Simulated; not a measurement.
# ScAg: pressure up to the limit of the methods

One table from this session's results is given with a row withheld; the runs are named, their logs left out.

Program: an electronic-structure code. Level of theory: DFT, PBEsol, PAW with the program's default frozen-core files, scalar-relativistic. These are calculated values, not measurements.

### The starting structure

Symmetry: Pm-3m, No. 221, cubic system. The conventional cell has a = 3.412 Å, b = 3.412 Å, c = 3.412 Å, α = 90.00°, β = 90.00°, γ = 90.00°. Sc (site symmetry m-3m) has 8 Ag at 2.95 Å as nearest neighbours. Ag (site symmetry m-3m) is surrounded by 8 Sc at 2.95 Å.

As a file:

```cif
data_structure
_symmetry_space_group_name_H-M 'P 1'
_symmetry_Int_Tables_number 1
_cell_length_a 3.4120
_cell_length_b 3.4120
_cell_length_c 3.4120
_cell_angle_alpha 90.000
_cell_angle_beta 90.000
_cell_angle_gamma 90.000
_cell_volume 39.72
loop_
_atom_site_label
_atom_site_type_symbol
_atom_site_fract_x
_atom_site_fract_y
_atom_site_fract_z
_atom_site_occupancy
Sc1 Sc 0.50000 0.50000 0.50000 1
Ag1 Ag 0.00000 0.00000 0.00000 1
```

Whether this phase is the stable one at these pressures isn't tested.

Atoms are numbered in the order of the input: Sc1, Ag2.

The first run:

input.yaml

```yaml
crystal:
  lattice:
    - [3.412, 0.0, 0.0]
    - [0.0, 3.412, 0.0]
    - [0.0, 0.0, 3.412]
  atoms:
    - { symbol: Sc, position: [0.5, 0.5, 0.5] }
    - { symbol: Ag, position: [0.0, 0.0, 0.0] }
kpoints:
  mp_grid: { grid: [11, 11, 11] }
  band_path:
    path:
      - [0.0, 0.0, 0.0]
      - [0.0, 0.5, 0.0]
      - [0.5, 0.5, 0.0]
      - [0.0, 0.0, 0.0]
      - [0.5, 0.5, 0.5]
      - [0.0, 0.5, 0.0]
      - [0.5, 0.5, 0.5]
      - [0.5, 0.5, 0.0]
    npoints: 6
scf:
  occupations: { method: fermi_dirac, width: 0.05 }
hamiltonian:
  xc: pbesol
  pseudopotentials: { kind: paw }
output:
  forces: true
  stress: true
  eigenvalues: true
  populations: true
```

Started as:

```console
$ dft run input.yaml --threads 1 --pin off --max-ram 2048MiB --backend cpu --events-out ev --progress --plain --runs-dir out
```

Among the steps run: Volume scaled by 1, PAW; Volume scaled by 0.65, PAW; Volume scaled by 0.6, PAW; Volume scaled by 0.4, PAW.

One of the session's tables, all rows but one given; the rest of the session is left out.

```
method  volume over the first  volume (Å³/atom)  pressure (GPa)
   PAW                      1            19.861           -2.31
   PAW                   0.65            12.910           88.79
   PAW                    0.6                 ?               ?
   PAW                    0.4             7.944          507.67
```

Estimate the missing values for PAW, 0.6.

**Answer.** volume (Å³/atom): 11.916; pressure (GPa): 125.62. In the column «volume (Å³/atom)» it lies between PAW, 0.4 (7.944) and PAW, 0.65 (12.910).

Run times: 4 timed runs behind this (inputs of 2 atoms) needed 2.2 to 3.2 s of wall time each, on one thread of Intel Xeon Platinum 8488C (Sapphire Rapids). The hosts were shared with other jobs. The program was a development build.
